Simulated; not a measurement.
**Te₂Pt: all-electron results**

```xyz
3
Lattice="4.0470 0.0000 0.0000 -2.0235 3.5048 0.0000 0.0000 0.0000 5.4784" Properties=species:S:1:pos:R:3 pbc="T T T"
Te    2.0235    1.1683    4.1135
Te    0.0000    2.3365    1.3649
Pt    0.0000    0.0000    0.0000
```

Atom numbers follow the list: Te1, Te2, Pt3.

The conventional cell has a = 4.047 Å, b = 4.047 Å, c = 5.478 Å, α = 90.00°, β = 90.00°, γ = 120.00°. Te (atom 1) has 3 Pt at 2.71 Å as nearest neighbours. Around Pt (atom 3) lie 6 Te at 2.71 Å.

Structure from Materials Project entry mp-399 (possibly hypothetical), not relaxed further.

No spin–orbit coupling, which matters for the heavy atoms here.

Methods: DFT, r2SCAN, all-electron LAPW, scalar-relativistic; DFT, r2SCAN, PAW with the program's default frozen-core files, scalar-relativistic.

For LAPW: a Γ-centred 9×9×6 k mesh, Fermi–Dirac smearing of 0.05 eV, basis error target 1 meV/atom, no spin polarisation. PAW takes a cutoff of 500 eV at this cell (files made with PBE, cores remade for this functional). The runs share mesh, smearing and spin set-up. Values come from LAPW unless marked.

- Pressure at this cell: 0.13 GPa
- Band gap: none: bands cross the Fermi level, a metal
- Stress xx, yy, zz (compression positive): 0.16, 0.16, 0.06 GPa
- Density of states at the Fermi level (0.2 eV bin): 0.59 states/eV per cell
- Löwdin charges (with 0.24 e of the cell spilling out of the atomic basis, so their sizes and signs hang on that basis): Te1 -0.02, Pt3 0.28 e
- Bader charges (from the PAW run): Te1 +0.21, Pt3 -0.43 e
- Volume per atom: 25.90 Å³

Cost: of two timed runs behind this (inputs of 3 atoms), the shorter needed 59 s of wall time and the longer 2.3 min, on one thread (processor not recorded). Launch command: `dft run input.yaml --threads 1 --pin off --max-ram 3072MiB --backend cpu --events-out ev --progress --plain --runs-dir out`. The program was a development build.
